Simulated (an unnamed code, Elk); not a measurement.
How settings move the results for CdSe

```
Cd Se
1.0
     0.00000    3.07027    3.07027
     3.07027    0.00000    3.07027
     3.07027    3.07027    0.00000
Cd Se
1 1
Direct
  0.00000 0.00000 0.00000
  0.25000 0.25000 0.25000
```

Atom numbers follow the list: Cd1, Se2.

Structure from Materials Project entry mp-2691 (possibly hypothetical), not relaxed further.

Sphere radii of the base run: Cd 2.40, Se 2.22 bohr.

Computed with DFT, PBE, all-electron APW+lo, Dirac cores, scalar-relativistic bands (Elk 11.2.3 with local patches).

Numerical set-up: a Γ-centred 7×7×7 k mesh, Fermi–Dirac smearing of 0.0136 eV, R·Kmax = 8 on the mean sphere radius, lmax = 10, no spin polarisation; the unnamed code's LAPW agrees with Elk's plain run of this crystal within 0.15 eV in the gap (where the two part, Elk's levels and gaps are left out). One setting is then changed at a time.

| lmaxo | free energy less the base's (meV/atom) | gap on the mesh (eV) | Cd1 1s below the valence-band top (eV) | charge in the sphere of Cd1 (e) | loops | basis size at Γ |
| --- | --- | --- | --- | --- | --- | --- |
| 7 (base) | 0.0 | 0.542 | 26505.79 | 46.198 | 17 | 320 |
| 3 | 22.2 | 0.552 | 26505.80 | 46.191 | 17 | 320 |
| 4 | 3.2 | 0.545 | 26505.79 | 46.197 | 17 | 320 |
| 5 | 1.1 | 0.543 | 26505.79 | 46.198 | 17 | 320 |

Wall times with 2 atoms in the input: unnamed code, 41 s on one thread of Arm Neoverse V1. The unnamed code was a development build.
